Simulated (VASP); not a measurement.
Crystal: GeSe2.

```
Ge Se
1.0
    -2.75365    2.75365    4.96870
     2.75365   -2.75365    4.96870
     2.75365    2.75365   -4.96870
Ge Se
2 4
Cartesian
  0.0000 0.0000 4.9687
  2.7536 0.0000 2.4844
  1.4660 -1.3218 6.2427
  1.4319 1.2876 -1.2740
  1.2876 4.0754 1.2740
  1.3218 1.4660 3.6947
```

| Property | Result |
| --- | --- |
| Program | VASP 6.6.1 |
| Task | relaxation of cell and atoms |
| Functional | PBE |
| Potentials or basis | VASP PAW PBE potentials, release 64 (Ge_d, Se) |
| Cutoff | 600 eV |
| k mesh | 4 × 4 × 4 |
| Occupations | gaussian, width 0.1 eV |
| Spin | no spin polarisation |

At the start: pressure 4.5 GPa; volume 25.12 Å³/atom.

Q: Where does the relaxation end?

A: Over 22 steps the energy falls by 47.1 meV/atom and the volume is 29.64 Å³/atom (+18.0 %); space group I-42d (No. 122, to 0.05 Å).

Step by step:
```tsv
step	energy change (eV)	largest force (eV/Å)	pressure (GPa)	volume (Å³)
1	0.0000	0.3686	4.53	150.70
2	-0.1009	0.6662	-1.82	166.74
3	-0.1419	0.3928	0.14	160.76
4	-0.1680	0.3194	0.14	162.22
5	-0.2113	0.1578	0.16	166.62
6	-0.2142	0.1669	0.22	168.07
7	-0.2300	0.1111	-0.20	170.81
8	-0.2372	0.1581	-0.72	174.51
9	-0.2463	0.1260	-0.52	174.45
10	-0.2556	0.1523	0.02	174.32
11	-0.2564	0.1878	0.22	174.26
12	-0.2641	0.1481	0.19	174.88
13	-0.2777	0.0529	0.02	176.64
14	-0.2789	0.0657	-0.03	177.33
15	-0.2800	0.0554	-0.02	177.27
16	-0.2818	0.0422	0.09	177.09
17	-0.2818	0.0466	0.14	177.04
18	-0.2824	0.0422	-0.07	177.83
19	-0.2824	0.0407	0.00	177.74
20	-0.2824	0.0417	-0.11	177.80
21	-0.2824	0.0410	-0.05	177.77
22	-0.2829	0.0215	-0.03	177.85
```

Final structure:
```
CELL_PARAMETERS angstrom
-3.04125 3.04125 4.80727
3.04125 -3.04125 4.80727
3.04125 3.04125 -4.80727
ATOMIC_POSITIONS crystal
Ge 0.50000 0.50000 0.00000
Ge 0.25000 0.75000 0.50000
Se 0.37341 0.85788 0.98271
Se 0.14212 0.12484 0.51554
Se 0.87516 0.39070 0.01729
Se 0.60930 0.62659 0.48446
```

Caveat: the volume moved by over 15 % at a fixed basis, so the end points are rough; the volume moved by +18 % from the deposited cell, more than functionals usually miss.

The PBE cell relaxation behind this (6 atoms in its input) took 13 min (wall time) on one MPI rank of AMD EPYC 9R45 (Zen 5). The command was `mpirun -np 1 vasp_std > vasp.out`. The host was shared, so the time is rough.
